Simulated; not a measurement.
## Trends among crystals of one structure type (Fm-3m)

All 4 crystals share space group Fm-3m (No. 225) and the same kinds of sites, 2 atoms in the primitive cell. They are database entries and needn't be the stable phases. The set is a selection: crystals with unstable modes on a coarse mesh or in a metal were left out. Cells are relaxed by PAW under the functional.

Quantity: harmonic phonons by finite displacements (no LO-TO term; negative means unstable), on a 2×2×2 q mesh. Level: PBEsol, all-electron LAPW, scalar-relativistic.

```csv
crystal,cell (conventional),k mesh,smearing (eV),highest mode (cm⁻¹),lowest at L (cm⁻¹),lowest at X (cm⁻¹),highest at Γ (cm⁻¹)
TlBr,a = 6.560 Å,6×6×6,none,?,?,?,?
CsI,a = 7.638 Å,6×6×6,none,64.9,45.0,18.9,61.9
KF,a = 5.308 Å,6×6×6,none,255,111,89.5,179
NaH,a = 4.791 Å,8×8×8,none,876,125,140,519
```

Question: What did the calculation give for TlBr?

Answer: highest mode = 97.8 cm⁻¹, lowest at L = 34.4 cm⁻¹, lowest at X = 16.8 cm⁻¹, highest at Γ = 58.3 cm⁻¹.

Limits of these numbers: no spin-orbit coupling on heavy atoms (TlBr); a very soft zone-boundary mode, near an instability or sensitive to the mesh (TlBr, CsI).

Run times: 4 of the runs behind this (PBEsol phonon) took 54 s to 3.9 min of wall time each, on one thread of various AMD EPYC and Arm Neoverse processors. Launch command: `dft run input.yaml --threads 1 --pin off --max-ram 3072MiB --backend cpu --events-out ev --progress --plain --runs-dir out`. The hosts were shared, so the times are rough. The program was a development build.
